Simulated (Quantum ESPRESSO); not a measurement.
A run of Quantum ESPRESSO 7.5:

Contents of pw.in:

```
&CONTROL
  calculation = 'scf'
  prefix = 'pwscf'
  outdir = './tmp'
  pseudo_dir = './pseudo'
  tprnfor = .true.
  disk_io = 'nowf'
/
&SYSTEM
  ibrav = 0
  nat = 3
  ntyp = 3
  ecutwfc = 88
  nbnd = 12
  input_dft = 'pbe0'
  occupations = 'fixed'
  nqx1 = 4
  nqx2 = 4
  nqx3 = 4
  ecutfock = 176
/
&ELECTRONS
  conv_thr = 1d-07
  electron_maxstep = 120
  mixing_beta = 0.5
  adaptive_thr = .true.
/
ATOMIC_SPECIES
S     32.0600 S_ONCV_PBE-1.2.upf
O     15.9990 O_ONCV_PBE-1.2.upf
C     12.0110 C_ONCV_PBE-1.2.upf
CELL_PARAMETERS angstrom
   2.6007160000   -3.6278610000    0.0000000000
   2.6007160000    3.6278610000    0.0000000000
  -0.9309900000    0.0000000000    4.1416230000
ATOMIC_POSITIONS crystal
S      0.3116820000    0.3116820000    0.9985050000
O      0.7837420000    0.7837420000    0.4364290000
C      0.5803870000    0.5803870000    0.2483450000
K_POINTS automatic
4 4 4 0 0 0
```

Potentials or basis: SG15 PBE 1.2.

Launch:

```sh
$ OMP_NUM_THREADS=1 mpirun -n 4 pw.x -nk 2 -in pw.in > pw.out
```

Hardware: 4 MPI ranks on Arm Neoverse V2, with other jobs on the host.

How long does it take, and how much memory?

Run time: 5.6 min on 4 MPI ranks on Arm Neoverse V2 (shared host), peak memory 1.6 GiB a rank. Counts: scf iterations 15, k pools 2, bands 12, k points 24, g dense 58805.
